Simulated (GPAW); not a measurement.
# Fe3Ge (Fm-3m) in GPAW: notebook, part 2 of 2

GPAW 26.7.0. Earlier steps stand in the parts before.

### 3 Band structure, LDA, collinear spin, ferromagnetic start

run.py reads:

```python
from ase import Atoms
from ase.dft.bandgap import bandgap
from ase.io import write
from ase.units import GPa
from gpaw import GPAW, PW

atoms = Atoms(['Ge', 'Fe', 'Fe', 'Fe'],
              cell=[[0.0, 2.8755854299, 2.8755854299],
                    [2.8755854299, 0.0, 2.8755854299],
                    [2.8755854299, 2.8755854299, 0.0]],
              scaled_positions=[[0.0, 0.0, 0.0],
                                [0.75, 0.75, 0.75],
                                [0.25, 0.25, 0.25],
                                [0.5, 0.5, 0.5]],
              pbc=True)
atoms.set_initial_magnetic_moments([0.0, 3.0, 3.0, 3.0])

calc = GPAW(mode=PW(600),
            xc='LDA',
            kpts={'size': (7, 7, 7), 'gamma': True},
            occupations={'name': 'fermi-dirac', 'width': 0.05},
            nbands=30,
            convergence={'density': 1e-05, 'energy': 1e-05},
            maxiter=150,
            txt='gpaw.txt')
atoms.calc = calc
energy = atoms.get_potential_energy()
forces = atoms.get_forces()
stress = atoms.get_stress()
calc.write('gs.gpw')
write('result.traj', atoms)
print(f'Energy: {energy:.6f} eV')
print('Forces (eV/A):')
print(forces.round(4))
print('Stress (GPa):', (stress / GPa).round(3))
print('Moments:', calc.get_magnetic_moments().round(3))
print('Fermi level:', round(calc.get_fermi_level(), 4), 'eV')
print(f'Gap: {bandgap(calc)[0]:.4f} eV, direct: {bandgap(calc, direct=True)[0]:.4f} eV')

path = atoms.cell.bandpath('GXWKGLUWLK,UX', npoints=100, eps=1e-4)
bs_calc = calc.fixed_density(kpts=path, symmetry='off', nbands=44,
                             convergence={'bands': 'CBM+6.0', 'eigenstates': 1e-6}, txt='bands.txt')
bs = bs_calc.band_structure()
bs.write('bs.json')
print(f'Gap on the path: {bandgap(bs_calc)[0]:.4f} eV')
```

Potentials or basis: the program's PAW data sets (release 1.2.1) made for this functional, pw.

Launch:

```sh
$ OMP_NUM_THREADS=1 python run.py
```

gpaw.txt:

```text
__  _  _
 | _ |_)|_||  |
 |__||  | ||/\| - 26.7.0

Input parameters:
  mode=PW(ecut=600.0),
  convergence={'density': 1e-05, 'energy': 1e-05},
  kpts=MonkhorstPack(size=(7, 7, 7), gamma=True),
  maxiter=150,
  nbands=30,
  occupations=Occupations(name='fermi-dirac', width=0.05),
  xc=XC(name='LDA')

Diagonalizing LCAO Hamiltonian
Converting LCAO to pw mode

                    Fe

                Fe

           Fe

       Ge

Atoms  # Å, Bohr magnetons
|   | symbol |        x |        y |        z |    initial magnetic moments |
|---|--------|----------|----------|----------|-----------------------------|
| 0 |     Ge | 0.000000 | 0.000000 | 0.000000 | ( 0.0000,  0.0000,  0.0000) |
| 1 |     Fe | 4.313378 | 4.313378 | 4.313378 | ( 0.0000,  0.0000,  3.0000) |
| 2 |     Fe | 1.437793 | 1.437793 | 1.437793 | ( 0.0000,  0.0000,  3.0000) |
| 3 |     Fe | 2.875585 | 2.875585 | 2.875585 | ( 0.0000,  0.0000,  3.0000) |

Unit cell  # Å
| periodic |        x |        y |        z |  lengths |    angles |
|----------|----------|----------|----------|----------|-----------|
|      yes | 0.000000 | 2.875585 | 2.875585 | 4.066692 | 60.000000 |
|      yes | 2.875585 | 0.000000 | 2.875585 | 4.066692 | 60.000000 |
|      yes | 2.875585 | 2.875585 | 0.000000 | 4.066692 | 60.000000 |

Number of symmetries: 48
Symmetry operations  # r_c * U_cc + t_c -> r_c
|    | kind |            matrix            |
[... 217 lines left out ...]
  Xc:              -42.737666
  Entropy:          -0.025663
  Spinorbit:         0.000000
  ----------------------------
  Free energy:     -36.053431
  Extrapolated:    -36.040600

dipole moment: (-18.770060, -18.770060, -18.770060)  # |e|*Ang

Total magnetic moment: (0.000000, 0.000000, 5.216977)

Local magnetic moments
|        x |        y |         z |
|----------|----------|-----------|
| 0.000000 | 0.000000 | -0.028829 |  # Ge   0
| 0.000000 | 0.000000 |  1.363843 |  # Fe   1
| 0.000000 | 0.000000 |  1.363843 |  # Fe   2
| 0.000000 | 0.000000 |  2.521307 |  # Fe   3

Fermi level: 10.508
Eigenvalues  # (at kpt = [0.000, 0.000, 0.000])
| band index |      eig [eV] | occ [0-1] |      eig [eV] | occ [0-1] |
|------------|---------------|-----------|---------------|-----------|
|          0 |        -1.419 |     1.000 |        -1.314 |     1.000 |
|        ... |               |           |               |           |
|          5 |         6.354 |     1.000 |         7.757 |     1.000 |
|          6 |         7.401 |     1.000 |         9.036 |     1.000 |
|          7 |         7.401 |     1.000 |         9.036 |     1.000 |
|          8 |         7.401 |     1.000 |         9.036 |     1.000 |
|          9 |         9.326 |     1.000 |        11.127 |     0.000 |
|         10 |         9.326 |     1.000 |        11.127 |     0.000 |
|         11 |         9.883 |     1.000 |        11.127 |     0.000 |
|         12 |         9.883 |     1.000 |        11.665 |     0.000 |
|         13 |         9.883 |     1.000 |        11.665 |     0.000 |
|         14 |        10.183 |     0.998 |        11.676 |     0.000 |
|         15 |        10.183 |     0.998 |        11.676 |     0.000 |
|         16 |        12.479 |     0.000 |        12.745 |     0.000 |
|         17 |        14.417 |     0.000 |        14.932 |     0.000 |
|         18 |        14.417 |     0.000 |        14.932 |     0.000 |
|         19 |        14.417 |     0.000 |        14.932 |     0.000 |
|        ... |               |           |               |           |
|         29 |        19.329 |     0.000 |        20.495 |     0.000 |

No gap
No difference between direct/indirect transitions

Forces  # eV/Ang
|        x |        y |        z |
|----------|----------|----------|
|  0.00000 | -0.00000 | -0.00000 |  # Ge   0
|  0.00000 |  0.00000 |  0.00000 |  # Fe   1
|  0.00000 | -0.00000 | -0.00000 |  # Fe   2
| -0.00000 |  0.00000 |  0.00000 |  # Fe   3

Stress tensor  # eV/Ang^3
|         x |         y |         z |
|-----------|-----------|-----------|
|  0.115425 | -0.000000 | -0.000000 |
| -0.000000 |  0.115425 |  0.000000 |
| -0.000000 |  0.000000 |  0.115425 |

# Writing to gs.gpw (mode='')
```

bands.txt:

```text
Diagonalizing LCAO Hamiltonian
Converting LCAO to pw mode
convergence criteria:
- Maximum integral of absolute [eigenst]ate change: 1e-06 eV^2 / valence electron
maximum number of iterations: 150

SCF iterations
|iter     | |      energy | eigst |  dens |  magmom |
[... 108 lines left out ...]
         [0.3875    , 0.3875    , 0.725     ],
         [0.375     , 0.375     , 0.75      ],
         [0.625     , 0.25      , 0.625     ],
         [0.60416667, 0.20833333, 0.60416667],
         [0.58333333, 0.16666667, 0.58333333],
         [0.5625    , 0.125     , 0.5625    ],
         [0.54166667, 0.08333333, 0.54166667],
         [0.52083333, 0.04166667, 0.52083333],
         [0.5       , 0.        , 0.5       ]])),
  maxiter=150,
  nbands=44,
  occupations=Occupations(name='fermi-dirac', width=0.05),
  symmetry=Symmetry(point_group=False, time_reversal=False),
  xc=XC(name='LDA')
```

What came out:

- Free energy: -36.0534 eV
- Pressure: -18.5 GPa
- Band gap along the path: none (metal or under the smearing width)
- Net moment: 5.22 μB per cell
- Site moments: Ge -0.03; Fe +1.36, +2.52 μB

Levels at the corners of the path, in eV from the Fermi level:
Spin up:
```
point  band 13  band 14  band 15  band 16  band 17  band 18  band 19  band 20  band 21  band 22
    Γ    -0.63    -0.63    -0.32    -0.32     1.97     3.91     3.91     3.91     5.70     5.70
    X    -1.39    -1.01    -0.77    -0.42    -0.42    -0.36     0.09     3.31     4.78     7.73
    W    -1.36    -1.14    -0.85    -0.85    -0.12     0.04     0.04     5.68     6.59     7.61
    K    -1.64    -1.23    -0.76    -0.39    -0.31     0.14     0.32     3.74     6.87     7.73
    Γ    -0.63    -0.63    -0.32    -0.32     1.97     3.91     3.91     3.91     5.70     5.70
    L    -1.24    -1.24    -0.75    -0.75    -0.47     3.14     3.33     3.33     4.67     4.67
    U    -1.64    -1.23    -0.76    -0.39    -0.31     0.14     0.32     3.74     6.87     7.73
    W    -1.36    -1.14    -0.85    -0.85    -0.12     0.04     0.04     5.68     6.59     7.61
    L    -1.24    -1.24    -0.75    -0.75    -0.47     3.14     3.33     3.33     4.67     4.67
    K    -1.64    -1.23    -0.76    -0.39    -0.31     0.14     0.32     3.74     6.87     7.73
    U    -1.64    -1.23    -0.76    -0.39    -0.31     0.14     0.32     3.74     6.87     7.73
    X    -1.39    -1.01    -0.77    -0.42    -0.42    -0.36     0.09     3.31     4.78     7.73
```
Spin down:
```
point  band 8  band 9  band 10  band 11  band 12  band 13  band 14  band 15  band 16  band 17
    Γ   -1.47   -1.47     0.62     0.62     0.62     1.16     1.16     1.17     1.17     2.24
    X   -1.56   -1.43    -0.41    -0.41    -0.12     0.46     0.79     0.80     1.12     1.25
    W   -1.43   -0.84    -0.84    -0.62     0.03     0.63     0.79     0.80     0.80     1.41
    K   -1.36   -0.97    -0.79    -0.59    -0.05     0.53     0.61     1.00     1.28     1.30
    Γ   -1.47   -1.47     0.62     0.62     0.62     1.16     1.16     1.17     1.17     2.24
    L   -1.38   -1.38    -0.60    -0.44    -0.44     0.89     0.89     1.05     1.05     1.20
    U   -1.36   -0.97    -0.79    -0.59    -0.05     0.53     0.61     1.00     1.28     1.30
    W   -1.43   -0.84    -0.84    -0.62     0.03     0.63     0.79     0.80     0.80     1.41
    L   -1.38   -1.38    -0.60    -0.44    -0.44     0.89     0.89     1.05     1.05     1.20
    K   -1.36   -0.97    -0.79    -0.59    -0.05     0.53     0.61     1.00     1.28     1.30
    U   -1.36   -0.97    -0.79    -0.59    -0.05     0.53     0.61     1.00     1.28     1.30
    X   -1.56   -1.43    -0.41    -0.41    -0.12     0.46     0.79     0.80     1.12     1.25
```

### 4 Equation of state, LDA, collinear spin, ferromagnetic start

run.py reads:

```python
from ase import Atoms
from ase.eos import EquationOfState
from ase.io import Trajectory
from ase.units import GPa
from gpaw import GPAW, PW

atoms = Atoms(['Ge', 'Fe', 'Fe', 'Fe'],
              cell=[[0.0, 2.8755854299, 2.8755854299],
                    [2.8755854299, 0.0, 2.8755854299],
                    [2.8755854299, 2.8755854299, 0.0]],
              scaled_positions=[[0.0, 0.0, 0.0],
                                [0.75, 0.75, 0.75],
                                [0.25, 0.25, 0.25],
                                [0.5, 0.5, 0.5]],
              pbc=True)
atoms.set_initial_magnetic_moments([0.0, 3.0, 3.0, 3.0])

traj = Trajectory('eos.traj', 'w')
volumes, energies = [], []
for x in [0.94, 0.96, 0.98, 1.0, 1.02, 1.04, 1.06]:
    a = atoms.copy()
    a.set_cell(atoms.cell * x**(1 / 3), scale_atoms=True)
    calc = GPAW(mode=PW(600),
                xc='LDA',
                kpts={'size': (7, 7, 7), 'gamma': True},
                occupations={'name': 'fermi-dirac', 'width': 0.05},
                nbands=30,
                convergence={'density': 1e-05, 'energy': 1e-05},
                maxiter=150,
                txt=f'eos-{x:.2f}.txt')
    a.calc = calc
    energies.append(a.get_potential_energy(force_consistent=True))
    volumes.append(a.get_volume())
    p = -a.get_stress()[:3].mean() / GPa
    calc.write(f'eos-{x:.2f}.gpw')
    traj.write(a)
    print(f'{x:.2f} {volumes[-1]:10.4f} A^3 {energies[-1]:14.6f} eV {p:9.3f} GPa', flush=True)

v0, e0, B = EquationOfState(volumes, energies, eos='birchmurnaghan').fit()
print(f'V0 = {v0:.4f} A^3, E0 = {e0:.6f} eV, B0 = {B / GPa:.2f} GPa')
```

Launch:

```sh
$ OMP_NUM_THREADS=1 python run.py
```

It converged, with:

* Equilibrium volume: 10.94 Å³/atom (rough: see the caveat)
* Bulk modulus: 310 GPa (rough)

Energy against volume, from the lowest point:
| volume (Å³/atom) | energy (meV/atom) |
| --- | --- |
| 11.176 | 0.00 |
| 11.414 | 13.17 |
| 11.651 | 32.48 |
| 11.889 | 57.15 |
| 12.127 | 86.32 |
| 12.365 | 118.68 |
| 12.602 | 152.93 |

Caveat: the fit is doubtful: noisy points or a state that changes with volume; the minimum lies near or beyond the end of the volumes run.

### 5 For comparison

An earlier run on the cell as given: functional PBEsol; potentials or basis PAW data sets generated in the run's folder for this functional; cutoff 600 eV; basis pw; k mesh 8 × 8 × 8; occupations fermi-dirac, width 0.05 eV; collinear spin, ferromagnetic start; starting moments [0.0, 3.0, 3.0, 3.0] μB.

* Pressure: -9.0 GPa
* Band gap on the k mesh: none (metal or under the smearing width)
* Net moment: 5.66 μB per cell
* Site moments: Ge -0.04; Fe +1.60, +2.54 μB

### 6 The runs side by side

| task | level | potentials or basis | k mesh | band path | band points | pressure (GPa) | moment (μB) |
| --- | --- | --- | --- | --- | --- | --- | --- |
| band structure | PBEsol | PAW data sets generated in the run's folder for this functional, pw | 7 × 7 × 7 | GXWKGLUWLK,UX | 100 | -9.0 | 5.65 |
| band structure | LDA | the program's PAW data sets (release 1.2.1) made for this functional, pw | 7 × 7 × 7 | GXWKGLUWLK,UX | 100 | -18.5 | 5.22 |
| equation of state | LDA | the program's PAW data sets (release 1.2.1) made for this functional, pw | 7 × 7 × 7 | - | - | - | - |
| single point | PBEsol | PAW data sets generated in the run's folder for this functional, pw | 8 × 8 × 8 | - | - | -9.0 | 5.66 |

Alike in all rows: spin collinear, ferromagnetic start; cell as given; cutoff (eV) 600; smearing fermi-dirac 0.05 eV.

Caveats: the fit is doubtful: noisy points or a state that changes with volume (some runs); the minimum lies near or beyond the end of the volumes run (some runs).

Absolute energies hang on the potentials; compare differences alone.
